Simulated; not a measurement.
Crystal: MgS3.

```
S Mg
1.0
     4.23063    0.00000    0.00000
     0.00000    4.83045    0.00000
     0.00000    0.00000    3.66443
S Mg
3 1
Direct
  0.50000 0.50000 0.65472
  0.00000 0.00000 0.34525
  0.50000 0.00000 0.55686
  0.00000 0.50000 0.10984
```

The cell comes from a database or a generator and needn't be the stable form of this composition.

```yaml
Program: an electronic-structure code
Task: relaxation of cell and atoms
Functional: PBEsol
Potentials_or_basis: built-in PAW
Cutoff: "420 eV (not typed: the program's choice for these potentials)"
k_mesh: 6 × 6 × 7
Occupations: fermi-dirac, width 0.05 eV
Spin: no spin polarisation
```

At the start: volume 18.72 Å³/atom.

Q: Where does the relaxation end?

A: It ends after 7 steps and the volume is 18.21 Å³/atom (-2.7 %); space group Pmm2 (No. 25, to 0.05 Å).

Step by step:
| step | energy change (eV) | largest force (eV/Å) | volume (Å³) |
| --- | --- | --- | --- |
| 1 | 0.0000 | 0.0584 | 74.89 |
| 2 | -0.0111 | 0.1062 | 72.91 |
| 3 | -0.0130 | 0.0347 | 72.82 |
| 4 | -0.0132 | 0.0242 | 72.79 |
| 5 | -0.0134 | 0.0089 | 72.84 |
| 6 | -0.0134 | 0.0015 | 72.86 |
| 7 | -0.0134 | 0.0015 | 72.86 |

Final structure:
```yaml
crystal:
  lattice:
    - [4.19945, 0.00000, 0.00000]
    - [0.00000, 4.78408, 0.00000]
    - [0.00000, 0.00000, 3.62635]
  atoms:
    - { symbol: S, position: [0.50000, 0.50000, 0.65535] }
    - { symbol: S, position: [0.00000, 0.00000, 0.35001] }
    - { symbol: S, position: [0.50000, 0.00000, 0.56321] }
    - { symbol: Mg, position: [0.00000, 0.50000, 0.09811] }
```

Caveat: the plane-wave basis is chosen anew once the cell has moved, so the energies of steps on either side of that aren't comparable; the PAW data sets come from PBE, with cores solved anew for the run's functional, which leaves a small shift of forces and pressure.

Timing: the PBEsol cell relaxation behind this (4 atoms in its input) needed 29 s (wall time) on 2 threads of Arm Neoverse V2, with a peak memory of 0.4 GiB. Launch command: `dft run input.yaml --threads 2 --pin off --max-ram 5632MiB --backend cpu --events-out ev --progress --plain --runs-dir out`. The host was shared, so the time is rough. The program was a development build.
